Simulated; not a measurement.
# TePd (P6_3/mmc) in the unnamed code: band structure with HSE06

Aim: the band structure of TePd with HSE06.

Program: the unnamed code. These are calculated values, not measurements. Logs are shortened: lines on timing, memory, paths and dates and some standing lists are left out, and cuts for length are marked.

## (1) The crystal as given

It takes space group P6_3/mmc (No. 194, hexagonal). Conventional cell: a = 4.152 Å, b = 4.152 Å, c = 5.672 Å, α = 90.00°, β = 90.00°, γ = 120.00°. Te (site symmetry -6m2) has 6 Pd at 2.79 Å as nearest neighbours. Pd (site symmetry -3m) has 6 Te at 2.79 Å and 2 Pd at 2.84 Å as nearest neighbours.

## (2) Band structure, HSE06

Input file input:

```
crystal:
  lattice:
    - [4.1521, 0.0, 0.0]
    - [-2.07605, 3.5958240791, 0.0]
    - [0.0, 0.0, 5.6719]
  atoms:
    - { symbol: Te, position: [0.6666666667, 0.3333333333, 0.75] }
    - { symbol: Te, position: [0.3333333333, 0.6666666667, 0.25] }
    - { symbol: Pd, position: [0.0, 0.0, 0.5] }
    - { symbol: Pd, position: [0.0, 0.0, 0.0] }
hamiltonian:
  xc: hse06
  pseudopotentials: { kind: paw }
kpoints:
  mp_grid: { grid: [6, 6, 4] }
  band_path:
    path:
      - [[0.0, 0.0, 0.0], [0.5, 0.0, 0.0], [0.3333333333, 0.3333333333, 0.0], [0.0, 0.0, 0.0], [0.0, 0.0, 0.5], [0.5, 0.0, 0.5], [0.3333333333, 0.3333333333, 0.5], [0.0, 0.0, 0.5]]
      - [[0.5, 0.0, 0.5], [0.5, 0.0, 0.0]]
      - [[0.3333333333, 0.3333333333, 0.0], [0.3333333333, 0.3333333333, 0.5]]
    npoints: 4
scf:
  occupations: { method: fermi_dirac, width: 0.05 }
  n_extra_bands: 10
output:
  forces: true
  stress: true
  eigenvalues: true
  fatbands: false
  write_density: true
  write_potential: true
  elf: true
  volumetric_format: npy
```

Potentials or basis: unnamed-code PAW.

Log:

```text
Warning: output.stress: scf.convergence.dr2_threshold = 1e-7 eV (the SCF's general default) is looser than the 4e-10 eV advised for a printed stress (1e-10 eV for each atom of the cell: 4). What an SCF threshold leaves in a stress goes as its square root, and in the free energy as the threshold itself, and one threshold admits the most on a small cell: of the crystals measured, under no hybrid functional and no lock of the moments, on runs that ended without the residual-converged pass, on stresses that held no estimate of that error, the worst erred by over 100 MPa in a component at 1e-7 eV an atom and by under 5 at 1e-10. Set scf.convergence.dr2_threshold to 4e-10 eV or tighter. The threshold is an SCF's pass mark: one that does not reach it within its budget of iterations ends unconverged, or closes short of it on a stop that the run arms, and scf.convergence.dr2_threshold's page says what that costs each kind of run
Warning: output.stress: scf.exx.energy_threshold = 1e-6 eV is looser than the 4e-8 eV advised for a stress under a hybrid functional (1e-8 eV for each atom of the cell: 4). Every SCF of the exchange loop can meet its threshold on dr2 while the loop round them stops early: no threshold on dr2 bounds what that leaves in the stress. Set scf.exx.energy_threshold to 4e-8 eV or tighter. The threshold is the loop's pass mark: a loop that does not reach it within its budget of cycles ends unconverged, and scf.exx.energy_threshold's page has the law
scf.n_extra_bands = 10 over 34 filled bands (N_el = 68.0): the run solves 44 bands
GPUs: using 1 of 1 available (devices: 1).
Engine: dft, x86_64-unknown-linux-gnu
Pseudopotentials: kind: paw
Pseudopotential: Te, paw, valence charge 16, recommended cutoff 420 eV (normal), Te.paw
Pseudopotential: Pd, paw, valence charge 18, recommended cutoff 420 eV (normal), Pd.paw
Functional definition: HSE06
  parameter a = 0.25
  parameter omega = 0.11/bohr
  exchange = pbe_x - a*pbe_x_sr(omega) + a*exact_x_sr(omega)
  correlation = pbe_c
device memory: the entry about to start is reckoned to put 1.2 GiB on a device that reports 48.1 GiB free (of which the cap on the GPU budget leaves the run 18.0 GiB)
GPU FFT provider: cuFFT
GPU libraries: cuBLAS 13.8.2, cuFFT 12.4.0, cuSOLVER 12.3.4
Crystal: 4 atoms, lattice volume = 84.683 Å³
Basis set: ecut = 420 eV, 1645 PW (Γ), exchange–correlation on 60×60×80 points (8 copies of the dense FFT grid, shifted against one another)
Bands: 44, of which v1, the nominal top of the filled ones, is band 34 counted from 1 (33 counted from 0)
Symmetry: 24 space group operations
Space group: P63/mmc (ITA 194), of the structure as read, at distance tolerance 4.4e-5 Å
k-points: 21 of 144
Non-local potential: Te, projectors of the file, l = 0: 2, l = 1: 2, l = 2: 2, l = 3: 2
Non-local potential: Pd, projectors of the file, l = 0: 2, l = 1: 2, l = 2: 2, l = 3: 1
PAW form: soft (Blöchl's): semilocal exchange-correlation on the pseudo side does not see the compensation charge
PAW frozen core: Te, regenerated for the run's functional, and the local potential with it (the file was generated under x = pbe(κ = 0.804, μ = 0.2195149727645171), c = pbe(β = 0.06672455060314922))
PAW frozen core: Pd, regenerated for the run's functional, and the local potential with it (the file was generated under x = pbe(κ = 0.804, μ = 0.2195149727645171), c = pbe(β = 0.06672455060314922))
PAW one-centre angular grid: Te, 590 points (default); XC on 64 Gauss nodes
PAW one-centre angular grid: Pd, 590 points (default); XC on 64 Gauss nodes
Initial density: superposition of atomic densities (neutral atoms: chi_scale 0, normalization atom), corrected by the library's trained network
Initial wavefunctions: pseudopotential atomic-orbital guess
GPU buffer pool allocated for 36000 grid points (all kernels)
GPU transforms: local potential and band sums: pruned to the plane-wave sphere, on 27×27×40
Functional: x = pbe(κ = 0.804, μ = 0.2195149727645171), c = pbe(β = 0.06672455060314922), warm-up for x = pbe(κ = 0.804, μ = 0.2195149727645171) + 0.25 (exact − pbe) at short range (hse, ω = 0.20786987370883472 Å⁻¹), c = pbe(β = 0.06672455060314922); HSE06 as pw.x's `hse` composes it (authors' and Libxc's form: `xc: wpbeh`)
SCF iter   1: F=—  HF=-27906.957797 eV  |F-HF|=—  |Δ(HF+E_count)|=         —  Δρ=4.49e-3  dr2=1.74e-2  ethr=1.77e-3  ⟨swp⟩=9.7  Hψ=4043  notcnv=0
preconditioner: auto → Kerker (q_TF=auto, 2.630 Å⁻¹)  [metal: Δε(μ)=0.090 eV  Ē_g=10.085 eV  σ=0.050 eV  W_gap=0.41  n_scr=22 (ndim 8)  ℏωp=22.8 eV  f_vac=0.021  D(μ)=4.12/eV (n_scr^D=34)]
iter 2 solved again at ethr=1.60e-6 eV; its pass at ethr=2.56e-5 eV (dr2=1.09e-3 eV) is discarded
SCF iter   2: F=—  HF=-27906.955746 eV  |F-HF|=—  |Δ(HF+E_count)|=   2.05e-3  Δρ=1.56e-3  dr2=1.10e-3  ethr=1.60e-6  ⟨swp⟩=2.2  Hψ=4106  notcnv=0  defer=1
SCF iter   3: F=—  HF=-27906.955837 eV  |F-HF|=—  |Δ(HF+E_count)|=   9.10e-5  Δρ=8.76e-4  dr2=4.31e-4  ethr=1.60e-6  ⟨swp⟩=2.1  Hψ=1646  notcnv=0  defer=1
SCF iter   4: F=—  HF=-27906.955885 eV  |F-HF|=—  |Δ(HF+E_count)|=   4.82e-5  Δρ=1.22e-4  dr2=1.55e-5  ethr=6.34e-7  ⟨swp⟩=3.0  Hψ=1849  notcnv=0
SCF iter   5: F=—  HF=-27906.955892 eV  |F-HF|=—  |Δ(HF+E_count)|=   6.86e-6  Δρ=4.90e-5  dr2=3.47e-6  ethr=2.27e-8  ⟨swp⟩=3.0  Hψ=1859  notcnv=0
SCF iter   6: F=—  HF=-27906.955894 eV  |F-HF|=—  |Δ(HF+E_count)|=   2.09e-6  Δρ=1.75e-5  dr2=3.79e-7  ethr=5.11e-9  ⟨swp⟩=3.0  Hψ=1793  notcnv=0
SCF iter   7: F=—  HF=-27906.955895 eV  |F-HF|=—  |Δ(HF+E_count)|=   2.81e-7  Δρ=6.23e-6  dr2=3.18e-8  ethr=5.57e-10  ⟨swp⟩=3.1  Hψ=2031  notcnv=0
SCF iter   8: F=—  HF=-27906.955895 eV  |F-HF|=—  |Δ(HF+E_count)|=   1.35e-8  Δρ=1.62e-6  dr2=2.51e-9  ethr=4.68e-11  ⟨swp⟩=3.0  Hψ=2033  notcnv=0
SCF iter   9: F=-27906.955895 eV  HF=-27906.955895 eV  |F-HF|=7.64e-11  |Δ(HF+E_count)|=   1.74e-9  Δρ=3.08e-7  dr2=7.57e-11  ethr=3.69e-12  ⟨swp⟩=3.1  Hψ=1973  notcnv=0
SCF 1 converged in 9 iterations: F = -27906.955895 eV  dr2 = 7.57e-11
[... 25 lines left out ...]
GPU transforms: local potential and band sums: pruned to the plane-wave sphere, on 27×27×40
Exchange kernel: α = 0.2500, screened, ω = 0.2079 Å⁻¹, Wigner–Seitz truncation, v(0) = 1046.7304 eV·Å³, q-mesh 6×6×4, nearest image of the exchange supercell L = 22.69 Å, pair-density grid 24×24×30, without the augmentation charges, whose exchange is taken in its separable form by FFT convolution over the k-point mesh (sized by the pseudopotential files, 25×25×40 at the most), smooth part of the exact exchange by density-matrix convolution in up to 5.31 GiB of GPU memory as planned if the GPU has room (build and FFT work areas not counted)
Frozen-core exchange: fock
SCF iter   1: F=—  HF=-27920.960892 eV  |F-HF|=—  |Δ(HF+E_count)|=         —  Δρ=1.29e-4  dr2=7.71e-6  ethr=1.04e-6  ⟨swp⟩=4.0  Hψ=1993  notcnv=0
preconditioner: auto → none  [insulator: Δε(μ)=0.196 eV  Ē_g=11.523 eV  σ=0.050 eV  W_gap=0.68  n_scr=22 (ndim 8)  ℏωp=22.8 eV  f_vac=0.019  D(μ)=2.80/eV (n_scr^D=22)]
SCF iter   2: F=—  HF=-27920.960891 eV  |F-HF|=—  |Δ(HF+E_count)|=   1.13e-6  Δρ=4.65e-5  dr2=6.10e-7  ethr=8.09e-9  ⟨swp⟩=3.3  Hψ=2140  notcnv=0
SCF iter   3: F=—  HF=-27920.960892 eV  |F-HF|=—  |Δ(HF+E_count)|=   1.12e-6  Δρ=1.41e-5  dr2=1.66e-7  ethr=6.14e-10  ⟨swp⟩=4.2  Hψ=2403  notcnv=0  defer=4
SCF iter   4: F=-27920.960892 eV  HF=-27920.960892 eV  |F-HF|=3.17e-10  |Δ(HF+E_count)|=   7.14e-8  Δρ=1.43e-6  dr2=5.14e-9  ethr=2.08e-10  ⟨swp⟩=3.0  Hψ=2029  notcnv=0
SCF 3 converged in 4 iterations: F = -27920.960892 eV  dr2 = 5.14e-9
  Residual-converged pass: ⟨swp⟩=3.0  Hψ=2030  notcnv=0  max |occ|·‖R‖ = 2.3e-6 eV (tolerance 2.4e-6 eV)  dr2=5.13e-9  dr2_onsite=2.84e-10  max |Δocc| = 6.4e-12
hybrid outer 2: dexx = +2.191e-6 eV, tail = 9.09e-8 eV, Δε = 2.09e-3 eV (about 7.40e-5 eV left of the loop's levels)
GPU FFT provider: cuFFT
GPU libraries: cuBLAS 13.8.2, cuFFT 12.4.0, cuSOLVER 12.3.4
GPU buffer pool allocated for 36000 grid points (all kernels)
GPU transforms: local potential and band sums: pruned to the plane-wave sphere, on 27×27×40
Exchange kernel: α = 0.2500, screened, ω = 0.2079 Å⁻¹, Wigner–Seitz truncation, v(0) = 1046.7304 eV·Å³, q-mesh 6×6×4, nearest image of the exchange supercell L = 22.69 Å, pair-density grid 24×24×30, without the augmentation charges, whose exchange is taken in its separable form by FFT convolution over the k-point mesh (sized by the pseudopotential files, 25×25×40 at the most), smooth part of the exact exchange by density-matrix convolution in up to 5.31 GiB of GPU memory as planned if the GPU has room (build and FFT work areas not counted)
Frozen-core exchange: fock
SCF iter   1: F=—  HF=-27920.960893 eV  |F-HF|=—  |Δ(HF+E_count)|=         —  Δρ=5.85e-6  dr2=1.99e-8  ethr=6.68e-10  ⟨swp⟩=5.9  Hψ=2322  notcnv=0
SCF iter   2: F=-27920.960893 eV  HF=-27920.960893 eV  |F-HF|=1.09e-11  |Δ(HF+E_count)|=   4.74e-9  Δρ=7.42e-7  dr2=5.56e-10  ethr=2.66e-11  ⟨swp⟩=3.0  Hψ=1866  notcnv=0
SCF 4 converged in 2 iterations: F = -27920.960893 eV  dr2 = 5.56e-10
  Residual-converged pass: ⟨swp⟩=3.0  Hψ=1728  notcnv=0  max |occ|·‖R‖ = 2.4e-6 eV (tolerance 2.4e-6 eV)  dr2=5.61e-10  dr2_onsite=4.07e-11  max |Δocc| = 2.1e-13
hybrid outer 3: dexx = +3.341e-9 eV, tail = 1.28e-9 eV, Δε = 1.71e-4 eV (about 2.19e-5 eV left of the loop's levels), ΔF = 1.16e-18 eV/Å (tail 5.29e-19)
device memory: the entry about to start is reckoned to put 0.8 GiB on a device that reports 54.6 GiB free (of which the cap on the GPU budget leaves the run 18.0 GiB)
NSCF: frozen V_eff on 39 k-points, pencils in batches of 32, up to order 196
hybrid SCF converged: 3 outer / 13 inner (+9 warm-up), last move |dexx| = 3.34e-9 eV, tail = 1.28e-9 eV
Stability not checked: this state was not tested for a lower state beside it, because the functional holds exact exchange (a hybrid, or Hartree-Fock), whose exchange loop this test does not read (fock_operator; see scf.lower_state_search)
Free energy (F): -27920.960893 eV
Frozen-core exchange: fock
Harris-Foulkes:  -27920.960893 eV  (|F-HF|=1.09e-11)
Internal energy: -27920.938841 eV  (E = F + TS)
E sigma→0 (E₀):  -27920.949867 eV
Entropy (-TS):   -0.022052 eV (-5.513 meV/atom)
Fermi energy:    14.683694 eV
--- Per-component energies (eV) ---
  E_band       = -973.124832
  E_kinetic    = 1395.924819
  E_local      = -6532.264597  (includes V_loc(G=0)·N_el)
  E_nonlocal   = -186.666122
  E_hartree    = 3284.959431
  E_xc         = -472.135945
  E_vxc        = -505.851498  (∫ρ·V_xc dr)
  E_exx        = -232.740314  (= α·E_x^exact, valence–valence)
  E_paw        = -16725.416668  (= ΣΔE_a)
  E_vpaw       = -1248.705913  (= ΣTr[D̂ρ^β])
  E_aug_tail   = 0.000058  (compensation charges beyond the density's cutoff)
  E_ewald      = -8451.126206
  E_core_change = -1.473296  (= ΣΔE_core)
  E_smearing   = -0.022052  (= −TS)
  E_closure    = -0.000000  (closes the sum)
  Σ components = -27920.960893   (vs F -27920.960893, Δ=-3.64e-12)
--- Forces (eV/Å), atoms counted from 1 ---
  atom   1  Te    -0.00000000     0.00000000     0.00000000
  atom   2  Te     0.00000000     0.00000000    -0.00000000
  atom   3  Pd     0.00000000     0.00000000    -0.00000000
  atom   4  Pd    -0.00000000     0.00000000    -0.00000000
  max |Σ_I F_I| component: 8.62e-27 eV/Å
--- Stress (GPa, compression-positive) ---
        0.754826       0.000000      -0.000000
        0.000000       0.754826      -0.000000
       -0.000000      -0.000000       0.841249
  P = ⅓ Tr σ = 0.7836 GPa (7.836 kbar)
--- Band table (eV; the first three rows and the last of 21) ---
  k-point 0: bands = ["-74.5539", "-74.5402", "-39.0446", "-38.9935", "-38.9935", "-38.9786", "-38.9786", "-38.8587", "-25.5869", "-25.5869", "-25.5807", "-25.5800", "-25.5737", "-25.5737", "-25.5688", "-25.5688", "-25.5667", "-25.5667", "-0.1972", "2.5110", "7.3502", "8.3938", "8.3938", "9.2341", "10.0672", "10.0672", "10.6862", "10.6862", "11.7524", "11.7524", "13.4798", "13.4798", "13.9375", "15.3506", "16.7446", "16.7446", "17.5297", "18.9056", "20.6197", "20.6197", "23.7635", "23.7635", "24.1352", "24.5709"]
  k-point 1: bands = ["-74.5519", "-74.5422", "-39.0176", "-38.9913", "-38.9913", "-38.9808", "-38.9808", "-38.8861", "-25.5852", "-25.5852", "-25.5805", "-25.5801", "-25.5762", "-25.5762", "-25.5679", "-25.5679", "-25.5667", "-25.5667", "0.0723", "1.8826", "8.2587", "8.6338", "8.6338", "9.5030", "10.2142", "10.2142", "10.2314", "10.2314", "11.2543", "11.2543", "13.2328", "14.0243", "14.3778", "14.3778", "16.4939", "16.4939", "18.3013", "19.9035", "20.7390", "20.7390", "22.5482", "22.5482", "23.3377", "23.4923"]
  k-point 2: bands = ["-74.5471", "-74.5471", "-38.9862", "-38.9862", "-38.9862", "-38.9862", "-38.9521", "-38.9521", "-25.5809", "-25.5809", "-25.5809", "-25.5809", "-25.5803", "-25.5803", "-25.5671", "-25.5671", "-25.5671", "-25.5671", "0.8340", "0.8340", "9.3096", "9.3096", "9.3096", "9.3096", "9.6141", "9.6141", "10.6693", "10.6693", "10.6693", "10.6693", "12.6118", "12.6118", "15.6676", "15.6676", "15.6676", "15.6676", "19.8218", "19.8218", "21.2973", "21.2973", "21.2973", "21.2973", "22.4431", "22.4431"]
  k-point 20: bands = ["-74.5471", "-74.5471", "-38.9866", "-38.9866", "-38.9849", "-38.9849", "-38.9511", "-38.9511", "-25.5844", "-25.5844", "-25.5809", "-25.5809", "-25.5746", "-25.5746", "-25.5662", "-25.5662", "-25.5659", "-25.5659", "1.7675", "1.7675", "8.1530", "8.1530", "9.1158", "9.1158", "9.5718", "9.5718", "10.7737", "10.7737", "10.8200", "10.8200", "11.8637", "11.8637", "12.0238", "12.0238", "17.1681", "17.1681", "20.7102", "20.7102", "21.2758", "21.2758", "23.6953", "23.6953", "23.7039", "23.7039"]
```

Run time: 2.2 min. Hardware: 1 × NVIDIA H100 80GB HBM3 with 2 threads of AMD EPYC 7R13 (Zen 3), shared host; peak memory 3.5 GiB.

What came out:

* Free energy: -27920.9609 eV
* Pressure: 0.8 GPa
* Band gap on the k mesh: none (metal or under the smearing width)

Stress tensor (GPa, compression positive):
```
0.75 0.00 0.00
0.00 0.75 0.00
0.00 0.00 0.84
```

Levels at the corners of the path, in eV from the Fermi level:
```
point  band 30  band 31  band 32  band 33  band 34  band 35  band 36  band 37  band 38  band 39
    Γ    -2.93    -1.20    -1.20    -0.75     0.67     2.06     2.06     2.85     4.22     5.94
    M    -3.54    -3.15    -2.95    -2.89    -1.79     0.97     2.62     4.51     4.64     5.60
    K    -3.08    -3.08    -2.88    -1.33    -1.33    -0.48    -0.48     3.69     6.86     8.03
    Γ    -2.93    -1.20    -1.20    -0.75     0.67     2.06     2.06     2.85     4.22     5.94
    A    -4.01    -2.07    -2.07     0.98     0.98     0.98     0.98     5.14     5.14     6.61
    L    -3.69    -3.44    -3.44    -0.53    -0.53     0.62     0.62     4.09     4.09     7.22
    H    -3.86    -2.82    -2.82    -2.66    -2.66     2.48     2.48     6.03     6.03     6.59
    A    -4.01    -2.07    -2.07     0.98     0.98     0.98     0.98     5.14     5.14     6.61
    L    -3.69    -3.44    -3.44    -0.53    -0.53     0.62     0.62     4.09     4.09     7.22
    M    -3.54    -3.15    -2.95    -2.89    -1.79     0.97     2.62     4.51     4.64     5.60
    K    -3.08    -3.08    -2.88    -1.33    -1.33    -0.48    -0.48     3.69     6.86     8.03
    H    -3.86    -2.82    -2.82    -2.66    -2.66     2.48     2.48     6.03     6.03     6.59
```

Caveat: spin-orbit coupling is left out, which moves the levels of the heavy elements; the PAW data sets come from PBE, with cores solved anew for the run's functional, which leaves a small shift of forces and pressure; the thresholds are loose for stress.
